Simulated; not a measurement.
## BAs: an elastic constant from a strain scan

These are results of DFT r2SCAN, scalar-relativistic, plane waves, PAW, not measurements. The runs took a 500 eV cutoff, a Γ-centred 10×10×10 mesh and Gaussian smearing (0.05 eV). No spin polarisation. Energies are free energies at this smearing, counted from the undisturbed cell; pressure is positive in compression.

The starting cell (as given, not relaxed at this level; it stands at 0.6 GPa):

```
CELL_PARAMETERS angstrom
0.00000 2.38850 2.38850
2.38850 0.00000 2.38850
2.38850 2.38850 0.00000
ATOMIC_POSITIONS crystal
B 0.00000 0.00000 0.00000
As 0.75000 0.75000 0.75000
```

The cell is strained by ε times the Voigt pattern (1, -1, 0, 0, 0, 0) (xx, yy, zz, yz, xz, xy; engineering shear) with fractional coordinates fixed. The cell holds 2 atoms in V0 = 27.25 Å³. The stress column is τ = (1/V0) dE/dε, got from the stress tensor σ (compression positive) at each point as −det(1 + εP) σ : P(1 + εP)⁻¹, with P the pattern as a tensor.

| ε | ΔE (meV/atom) | τ (GPa) |
| --- | --- | --- |
| -0.0175 | 5.842 | -7.850 |
| -0.0150 | 4.292 | -6.729 |
| -0.0125 | 2.980 | -5.608 |
| -0.0100 | 1.907 | -4.487 |
| -0.0075 | 1.072 | -3.366 |
| -0.0050 | 0.476 | -2.244 |
| -0.0025 | 0.118 | -1.122 |
| 0.0000 | 0.000 | 0.000 |
| 0.0025 | 0.118 | 1.122 |
| 0.0050 | 0.476 | 2.244 |
| 0.0075 | 1.072 | 3.366 |
| 0.0100 | 1.907 | 4.487 |
| 0.0125 | 2.980 | 5.608 |
| 0.0150 | 4.292 | 6.729 |
| 0.0175 | 5.842 | 7.850 |
| 0.0200 | ? | ? |

Task: Which combination of elastic constants does this scan measure, and how large is it?

Result: For small ε, τ = τ0 + Kε with K = pᵀCp, which for this pattern is 2(C11 − C12) in the cubic axes. The parabola through τ at ε = -0.0025, 0 and 0.0025 has slope K = 449 GPa at zero. The energies per cell, E = NΔE, of the same two points give K = 2[E(ε₊)/ε₊ − E(ε₋)/ε₋]/[(ε₊ − ε₋)V0] = 444 GPa, in agreement.

Task: Predict the withheld row at ε = 0.0200 from the harmonic law, and compare.

Result: ΔE = V0(τ0 ε + Kε²/2)/N = 7.634 meV/atom and τ = 8.98 GPa. The calculation gives 7.630 meV/atom and 8.97 GPa, a miss of 0.01 meV/atom at most, so the harmonic law still holds here.

Cost: 9 of the runs behind this (r2SCAN single point; inputs of 2 atoms) took 7.8 to 16 s of wall time each (median 8.5 s), on one thread of Intel Xeon Platinum 8488C (Sapphire Rapids) or Intel Xeon at 2.5 GHz (Skylake/Cascade Lake). Launch command: `dft run input.yaml --threads 1 --pin off --max-ram 2560MiB --backend cpu --events-out ev --progress --plain --runs-dir out`. The hosts were shared with other jobs. The program was a development build.
